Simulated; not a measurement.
**CrTe under changes of volume**

One of the cells (23.405 Å³/atom); the others are scaled copies at fixed shape and fractional positions:

```
Te Cr
1.0
     0.00000    2.86047    2.86047
     2.86047    0.00000    2.86047
     2.86047    2.86047    0.00000
Te Cr
1 1
Direct
  0.50000 0.50000 0.50000
  0.00000 0.00000 0.00000
```

The cell comes from a database or a generator and needn't be the stable form of this composition.

* Program: an electronic-structure code
* Functional: PBE
* Potentials or basis: built-in PAW
* Cutoff: 420 eV (not typed: the program's choice for these potentials)
* k mesh: 8 × 8 × 8
* Occupations: fermi-dirac, width 0.05 eV
* Spin: collinear spin, ferromagnetic start
* Starting moments: [0.0, 3.0] μB

```tsv
volume (Å³/atom)	energy over the lowest point (meV/atom)	pressure (GPa)	moment (μB per cell)
22.001	17.83	4.2	3.95
22.469	7.60	2.7	3.96
22.937	1.93	1.3	3.97
23.405	0.00	0.1	3.99
23.873	1.49	-1.1	4.00
24.341	?	?	?
24.809	13.79	-3.1	4.00
```

Task: What does the run at 24.341 Å³/atom give?

Result: Energy over the lowest point 6.16 meV/atom; pressure -2.1 GPa; moment 4.00 μB per cell.

Worked out: A Birch-Murnaghan fit of order 3 (a polynomial in V^(-2/3)) to the other rows has its minimum at 23.42 Å³/atom with B0 = V·E''(V) = 60 GPa and B' = 4.4. It gives 6.25 meV/atom at 24.341 Å³/atom, against the run's 6.16, and -dE/dV = -2.1 GPa, against -2.1. A parabola through the other rows of the moment, of slope 0.00763 μB per Å³/atom there, gives 4.00 μB, against the run's 4.00.

Energies are extrapolated to zero smearing.

Caveats: a cell with one magnetic atom can't hold antiferromagnetic order, which such compounds often take.

Run times: 7 timed runs behind this (PBE single point; inputs of 2 atoms) took 2.4 to 3 s of wall time each (median 2.9 s), on 2 threads of Arm Neoverse V1. Launch command: `dft run input.yaml --threads 2 --pin off --max-ram 5120MiB --backend cpu --events-out ev --progress --plain --runs-dir out`. The hosts were shared with other jobs. The program was a development build.
